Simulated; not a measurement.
The system is LaSi3Rh.

```
CELL_PARAMETERS angstrom
-2.13487 2.13487 4.93463
2.13487 -2.13487 4.93463
2.13487 2.13487 -4.93463
ATOMIC_POSITIONS crystal
La 0.99950 0.99950 0.00000
Rh 0.65453 0.65453 0.00000
Si 0.76202 0.26202 0.50000
Si 0.26202 0.76202 0.50000
Si 0.41193 0.41193 0.00000
```

The cell is a database's computed one.

Base run:

* Program: an electronic-structure code
* Functional: PBEsol
* Potentials or basis: built-in PAW
* Cutoff: 420 eV (not typed: the program's choice for these potentials)
* k mesh: 9 × 9 × 9
* Occupations: fermi-dirac, width 0.05 eV
* Spin: no spin polarisation

Its results: band gap on the k mesh none (metal or under the smearing width); pressure -2.8 GPa; largest force 0.106 eV/Å.

The run is repeated on the same cell with these changes: hubbard terms from none to La f U = 5 eV, Rh d U = 5 eV; hubbard projectors from none to ortho-atomic (the default). What comes out?

Band gap on the k mesh none (metal or under the smearing width); pressure -2.1 GPa; largest force 0.180 eV/Å.

Caveats: the PAW data sets come from PBE, with cores solved anew for the run's functional, which leaves a small shift of forces and pressure; the density of states is complete only up to the lowest level of the last band computed; the magnetic or orbital state may not be the lowest (some runs); U without spin polarisation on a metal has little footing (some runs); the U is typed as a test and isn't derived for this compound (some runs).

Time and hardware: of two timed runs behind this (inputs of 5 atoms), the shorter took 54 s of wall time and the longer 61 s, on one thread of Intel Xeon at 2.3 GHz. Launch command: `dft run input.yaml --threads 1 --pin off --max-ram 3584MiB --backend cpu --events-out ev --progress --plain --runs-dir out`. The hosts were shared with other jobs. The program was a development build.
